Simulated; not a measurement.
## Several inputs for TlF₃

Cell: an entry of the Crystallography Open Database (COD), ions relaxed with PBE at fixed cell.

Space group Pnma (No. 62); a = 5.8250, b = 7.0240, c = 4.8510 Å.

```csv
site,Wyckoff,site symmetry,x,y,z
Tl,4c,.m.,0.3719,0.2500,0.0372
F5,4c,.m.,0.5277,0.2500,0.6224
F9,8d,1,0.1673,0.0660,0.3430
```

One atom of each set is listed.

Reference run. Level of theory: DFT, PBE, plane waves and PAW, scalar-relativistic, 420 eV cutoff, Γ-centred 4×3×5 k-points, Fermi–Dirac smearing 0.02 eV.

It gives V_zz (10²¹ V/m²) F5 14.42 (η 0.62), Tl -14.17 (η 0.08), among others. Each of these runs changes the input as listed (caps on SCF iterations aside):

A. scf.occupations.method: fermi_dirac → cold; scf.occupations.width: 0.02 → 0.01; crystal.symmetry: not typed → {detect: false}
B. scf.eigensolver.kind: not typed → davidson; basis.precision: not typed → f64; accuracy: not typed → low
C. total_charge: not typed → 1; scf.algorithm: not typed → density_mixing; scf.mixing.preconditioner: not typed → kerker
D. accuracy: not typed → medium; scf.occupations.width: 0.02 → 0.1

(1) How does each run end, and how far do the gradients move?

## Answers

(1) 

```csv
run,F5 V_zz (η),Tl V_zz (η),"largest change of a gradient tensor, all atoms",note
A,14.42 (0.62),-14.17 (0.08),0.00,converged
B,14.42 (0.62),-14.17 (0.08),0.00,converged
C,11.35 (0.05),-13.73 (0.08),5.74,converged; cell charge +1 on a uniform background; no gap left; odd number of electrons without spin polarisation
D,14.42 (0.62),-14.17 (0.08),0.00,converged
```

Run C moves them most, on F5 (V_zz from 14.42 to 11.35).

In run C the shift comes from total_charge: the other keys steer the path to self-consistency or leave the density as it is.

On the reference run: At this cell the PBE pressure is 7 GPa, so with PBE the cell would grow if it were relaxed. Spin–orbit coupling is left out, which by the program's warning shifts gradients at and beside Tl by some per cent, and by up to a factor of two.

Time and hardware: 5 timed runs behind this (inputs of 16 atoms) needed 27 to 79 s of wall time each (median 34 s), on one thread of Arm Neoverse V1. Launch command: `dft run input.yaml --threads 1 --pin off --max-ram 3072MiB --backend cpu --events-out ev --progress --plain --runs-dir out`. The hosts were shared, and the program was a development build.
